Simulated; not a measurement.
# LaRuSi

Level of theory: DFT, PBE with spin–orbit coupling, two-component spinors; plane waves to 420 eV with PAW datasets, 8×8×4 k-mesh, Gaussian smearing of 0.05 eV. The datasets are the program's generated set soft_2.

```
La Si Ru
1.0
     4.25291    0.00000    0.00000
     0.00000    4.25291    0.00000
     0.00000    0.00000    7.17964
La Si Ru
2 2 2
Direct
  0.50000 0.00000 0.68379
  0.00000 0.50000 0.31621
  0.50000 0.00000 0.16551
  0.00000 0.50000 0.83449
  0.00000 0.00000 0.00000
  0.50000 0.50000 0.00000
```

The chain of runs began from a cell as deposited in COD, expanded in volume.

Cell and atoms are those of this level's equilibrium.

The cell has space group P4/nmm (read at 0.01 Å). In it the stress is -0.02, -0.02, -0.05, 0.00, 0.00, 0.00 GPa and the largest force component 0.004 eV/Å. Each change below starts from this cell, without further relaxation. Stress is in GPa, positive in compression, in the order xx, yy, zz, yz, xz, xy; energies are counted from the cell above and are free energies with the smearing's entropy, which match forces and stress in a metal.

Question: What happens when atom 4 (Si) is moved by 0.05 Å along y?

Answer: The energy changes by 12.8 meV per cell, and the force on it along the shift is -0.513 eV/Å (−F/u = 10.27 eV/Å²). Stress: 0.00, 0.08, -0.01, 0.44, 0.00, 0.00.
```
atom  Fx (eV/Å)      Fy      Fz
 La1      0.000   0.122  -0.002
 La2      0.000   0.023  -0.002
 Si3      0.000   0.012   0.005
 Si4      0.000  -0.513  -0.023
 Ru5      0.000   0.338   0.026
 Ru6      0.000   0.019  -0.003
```
In a harmonic crystal the energy would rise by −½F·u = ½ × 10.27 × 0.05² eV = 12.8 meV, which matches.

Question: What stress follows from an engineering strain of -2 % in xy, atoms carried along?

Answer: 0.04, 0.04, -0.03, 0.00, 0.00, 1.89 GPa; the energy changes by 15.3 meV per cell.
The change of the stress over the strain gives a clamped-atom stiffness of about 95 GPa for this component.
In a harmonic crystal the energy would rise by V(½Cε² − σ₀ε), with σ₀ the stress of the unstrained cell, = 15.3 meV, which matches.

Time and hardware: 3 timed runs behind this (inputs of 6 atoms) needed 87 s to 5.4 min of wall time each, on 4 threads of Arm Neoverse V1. Launch command: `dft run input.yaml --threads 4 --pin off --max-ram 8192MiB --backend cpu --events-out ev --progress --plain --runs-dir out`. The hosts were shared, and the program was a development build.
